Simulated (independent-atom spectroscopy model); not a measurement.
Simulated survey. Each area is atoms × Dirac-Hartree-Slater cross section × dipole angular factor (unpolarised light) × TPP-2M mean free path, with flat transmission and tabulated elemental binding energies, so there are no chemical shifts. The TPP-2M gap parameter is set to 0, which shortens the paths if the solid is an insulator. At this photon energy non-dipole terms are ignored and TPP-2M is extrapolated. Listed are full shells bound by more than 14 eV, with kinetic energy above 150 eV and area above 1 % of the strongest (a doublet is listed only if both partners pass the cuts on binding and kinetic energy, and then whole if its stronger partner passes 1 %); Auger lines and the 2s levels of N, O and F are left out, and shallow levels are bands in real solids. Conditions: photon energy 9251.7 eV, 54.7° between source and analyser; density 5.143 g/cm³.

Question: Every element of the compound shows at least one peak. Which elements are present, and in what ratio?

```
binding energy (eV)  relative intensity
               40.4                 1.0
               41.9                0.76
              103.3                 7.9
              139.8                 1.7
              169.4                 4.4
              573.0                 6.4
              583.4                 4.7
              638.7                 2.2
              649.9                 1.2
              769.1                 6.1
              820.8                25.0
              870.8                14.4
             1006.0                19.1
             1021.8                 5.6
             1044.9                 3.1
             1196.2                10.5
             4341.0               100.0
             4612.0                56.2
             4939.0                53.6
             6539.0                32.7
```

In this model the signal per atom, relative to the largest, is 1.00 for the peak at 4341.0, 0.210 for the peak at 1196.2, 0.654 for the peak at 6539.0.

Answer: MnZnTe₂. Assignments: 40.4 Te 4d5/2, 41.9 Te 4d3/2, 103.3 Te 4p, 139.8 Zn 3s, 169.4 Te 4s, 573.0 Te 3d5/2, 583.4 Te 3d3/2, 638.7 Mn 2p3/2, 649.9 Mn 2p1/2, 769.1 Mn 2s, 820.8 Te 3p3/2, 870.8 Te 3p1/2, 1006.0 Te 3s, 1021.8 Zn 2p3/2, 1044.9 Zn 2p1/2, 1196.2 Zn 2s, 4341.0 Te 2p3/2, 4612.0 Te 2p1/2, 4939.0 Te 2s, 6539.0 Mn 1s. Intensity over signal per atom gives Te 100.0/1.00 ≈ 100, Zn 10.5/0.210 ≈ 50, Mn 32.7/0.654 ≈ 50, in the ratio 2 : 1 : 1.
